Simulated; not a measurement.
## RbPH2O4: do the settings matter for the field gradients?

Cell: a Materials Project structure (computed, not necessarily an observed phase), taken as it stands.

Space group I-42d (No. 122); a = 7.6300, c = 7.4806 Å.

```
site  Wyckoff  site symmetry       x       y       z
  Rb       4b           -4..  0.0000  0.0000  0.5000
   H       8d            .2.  0.3651  0.2500  0.6250
   P       4a           -4..  0.0000  0.0000  0.0000
   O      16e              1  0.8594  0.9082  0.1181
```

One atom of each set is listed; the run and its k-mesh use a cell of 16 atoms with edges of 6.56, 6.56, 6.56 Å.

Reference run. All values are calculated (DFT, PBE, plane waves and PAW, scalar-relativistic, 420 eV cutoff, Γ-centred 4×4×4 k-points, Fermi–Dirac smearing 0.02 eV), not measured.

Problem. The input is changed as follows: `hamiltonian.xc`: pbe → r2scan. What happens to V_zz (10²¹ V/m²) and η?

Solution. 

```csv
site,V_zz reference,η reference,V_zz changed,η changed
Rb,-2.36,0.00,-2.29,0.00
H,0.52,0.13,0.38,0.18
P,0.49,0.00,0.52,0.00
O,9.42,0.53,9.58,0.52
```

The largest change of V_zz is on O, from 9.42 to 9.58. In per cent, |V_zz| changes by -3 on Rb, -27 on H, +2 on O (all sites that start above 0.5). The cutoff that the program takes moves with it, from 420 to 500 eV. At these positions the changed run has forces up to 0.4 eV/Å, so its atoms aren't at their own equilibrium. SCF iterations: 6 and 7.

On the reference run: Without spin–orbit coupling (the program notes it for Rb) the gradients can shift by some per cent, and by up to a factor of two, as the program warns.

Run times: of two timed runs behind this (inputs of 16 atoms), the shorter took 22 s of wall time and the longer 40 s, on one thread of Arm Neoverse V1. Launch command: `dft run input.yaml --threads 1 --pin off --max-ram 2560MiB --backend cpu --events-out ev --progress --plain --runs-dir out`. The hosts were shared with other jobs. The program was a development build.
